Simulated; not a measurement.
Runs of the program on YbS. Symmetry: Fm-3m, No. 225, cubic system. Conventional cell: a = 5.677 Å, b = 5.677 Å, c = 5.677 Å, α = 90.00°, β = 90.00°, γ = 90.00°. Yb (site symmetry m-3m) has 6 S at 2.84 Å as nearest neighbours. S (site symmetry m-3m) has 6 Yb at 2.84 Å as nearest neighbours.

| task | level | potentials or basis | spin | cell | k mesh | cutoff (eV) | smearing | pressure (GPa) | moment (μB) |
| --- | --- | --- | --- | --- | --- | --- | --- | --- | --- |
| relaxation of cell and atoms | PBEsol | all-electron LAPW, scalar-relativistic | collinear, ferromagnetic start | relaxed to 20 GPa | 8 × 8 × 8 | - | fermi-dirac 0.05 eV | 20.0 | 0.00 |
| band structure | PBEsol | all-electron LAPW, relativistic spinors | non-collinear, ferromagnetic start, SOC | as given | 6 × 6 × 6 | 229 | fermi-dirac 0.05 eV | (a) | 0.00 |
| relaxation of cell and atoms | PBEsol+D3(BJ) | all-electron LAPW, scalar-relativistic | collinear, ferromagnetic start | relaxed | 8 × 8 × 8 | - | fermi-dirac 0.05 eV | 0.0 | 0.00 |
| single point | PBE | all-electron LAPW, scalar-relativistic | collinear, ferromagnetic start | as given | 8 × 8 × 8 | 229 | gaussian 0.05 eV | -2.8 | 0.00 |
| relaxation of cell and atoms | PBEsol | all-electron LAPW, scalar-relativistic | collinear, ferromagnetic start | relaxed to 30 GPa | 8 × 8 × 8 | - | fermi-dirac 0.05 eV | 30.0 | 0.00 |

Alike in all rows: basis error allowed 0.001 eV/atom.

Task: Estimate the missing entries.

Result: (a) -7.2.

Caveats: an open f shell can end in a state above the lowest; the starting moments weren't kept; the k mesh is thin for a metal, which can move the energy by tens of meV per atom (some runs); the magnetic state may not be the lowest (some runs).

Wall-clock times with 2 atoms in the input: PBE single point, 22 s; PBEsol cell relaxation (2 runs), 34 to 41 s each; PBEsol+D3(BJ) cell relaxation, 57 s; PBEsol band structure with spin-orbit coupling, 2.8 min. They ran on 2 threads of Arm Neoverse V1 or Intel Xeon 6975P-C (Granite Rapids). Launch command: `dft run input.yaml --threads 2 --pin off --max-ram 6144MiB --backend cpu --events-out ev --progress --plain --runs-dir out`. Each time covers all that its run computed. The hosts were shared, and the program was a development build.
